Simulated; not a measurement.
# ScF3: which shells make which states

```yaml
crystal:
  lattice:
    - [2.87273, 1.65857, 2.35612]
    - [-2.87273, 1.65857, 2.35612]
    - [0.00000, -3.31714, 2.35612]
  atoms:
    - { symbol: Sc, position: [0.00000, 0.00000, 0.00000] }
    - { symbol: F, position: [0.50000, 0.98843, 0.01157] }
    - { symbol: F, position: [0.01157, 0.50000, 0.98843] }
    - { symbol: F, position: [0.98843, 0.01157, 0.50000] }
```

Atom numbers follow the list: Sc1, F2, F3, F4.

The cell is the one relaxed in the Materials Project (mp-559092), not relaxed further here; entries there can be hypothetical.

The calculation used DFT, LDA, all-electron LAPW, scalar-relativistic.

The runs use a Γ-centred 8×8×8 k mesh, Fermi–Dirac smearing of 0.01 eV, basis error target 1 meV/atom, no spin polarisation.

Weights are projections on a minimal set of Löwdin-orthogonalised atomic shells, summed over atoms of an element; the rest lies outside that basis, and weights on diffuse cation s shells are inflated where empty shells are missing from it. Energies are in eV from the valence-band top.

Points: L (0.500, 0.000, 0.000), Γ (0.000, 0.000, 0.000).

| state | character |
| --- | --- |
| L, -3.00 eV | ? |
| L, -1.57 eV | ? |
| L, -1.56 eV | F 2p 97 % |
| L, -1.19 eV | F 2p 99 % |
| L, -1.11 eV | ? |
| L, -1.10 eV | ? |
| L, -0.65 eV | F 2p 99 % |
| L, -0.53 eV | F 2p 99 % |
| L, -0.52 eV | F 2p 99 % |
| Γ, -1.76 eV (×2) | F 2p 97 % |
| Γ, -1.75 eV | F 2p 97 % |
| Γ, -0.57 eV (×2) | F 2p 99 % |
| Γ, -0.55 eV | F 2p 100 % |
| Γ, -0.54 eV (×2) | F 2p 99 % |
| Γ, -0.53 eV | F 2p 99 % |

Task: Fill in "character" for the row "L, -1.11 eV".

Result: F 2p 90 %, Sc 3d 9 %.

Task: Fill in "character" for the row "L, -1.10 eV".

Result: F 2p 90 %, Sc 3d 10 %.

Task: Give the missing entry: row "L, -1.57 eV", column "character".

Result: F 2p 96 %.

Task: Give the missing entry: row "L, -3.00 eV", column "character".

Result: F 2p 81 %, Sc 3d 14 %, Sc 4s 5 %.

Run time: the run behind this (4 atoms in its input) took 49 s on one thread (processor not recorded). Command: `dft run input.yaml --threads 1 --pin off --max-ram 3072MiB --backend cpu --events-out ev --progress --plain --runs-dir out`. The program was a development build.
